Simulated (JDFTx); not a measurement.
# AlBW in JDFTx: the effect of Hubbard term

The system is AlBW.

```
CELL_PARAMETERS angstrom
1.60298 -6.95870 0.00000
1.60298 6.95870 0.00000
0.00000 0.00000 3.10445
ATOMIC_POSITIONS crystal
W 0.90958 0.09042 0.25000
W 0.09042 0.90958 0.75000
Al 0.30014 0.69986 0.75000
Al 0.69986 0.30014 0.25000
B 0.46548 0.53452 0.75000
B 0.53452 0.46548 0.25000
```

The cell comes from a database or a generator and needn't be the stable form of this composition.

Alike in all runs:

```yaml
Program: JDFTx 1.7.0 (patched build)
Task: single point
Functional: PBE
Potentials_or_basis: PseudoDojo-SR-PBE-0.5-standard with smoothed tails
Cutoff: 1034 eV
Density_cutoff: 8272 eV
k_mesh: 4 × 4 × 4
Occupations: fermi-dirac, width 0.05 eV
Spin: no spin polarisation
Local_potential_set_to_-Z/r_beyond: 6 bohr
Bands: 27
Density_cutoff_over_wavefunction_cutoff: 8
Max_SCF_steps: 100
SCF_threshold_on_the_energy: 1e-09 Ha
Solver_of_the_electrons: scf
Further_solve_for_the_empty_bands: yes
```

Task: One run gave: pressure -6.1 GPa; largest force 0.39 eV/Å. Which Hubbard term did it use?
A. W d U = 3 eV
B. none
C. W d U = 1 eV
D. W d U = 6 eV
E. W d U = 8 eV

Result: D.

```csv
Hubbard term,pressure (GPa),largest force (eV/Å)
none,3.9,0.42
W d U = 1 eV,2.2,0.46
W d U = 2 eV,0.5,0.48
W d U = 3 eV,-1.2,0.48
W d U = 4 eV,-2.9,0.46
W d U = 6 eV,-6.1,0.39
W d U = 8 eV,-9.4,0.49
```

Caveats: all runs use coarse meshes; U without spin polarisation on a metal has little footing (some runs); the U is typed as a test and isn't derived for this compound (some runs).

Wall times with 6 atoms in the input: PBE single point, 7.4 min; PBE+U single point (6 runs), 7.5 to 8.1 min each. They ran on one thread of Arm Neoverse V1. Launch command: `jdftx -c 1 -i AlBW.in -o AlBW.out`. This isn't a like-for-like benchmark. The hosts were shared, so the times are rough.
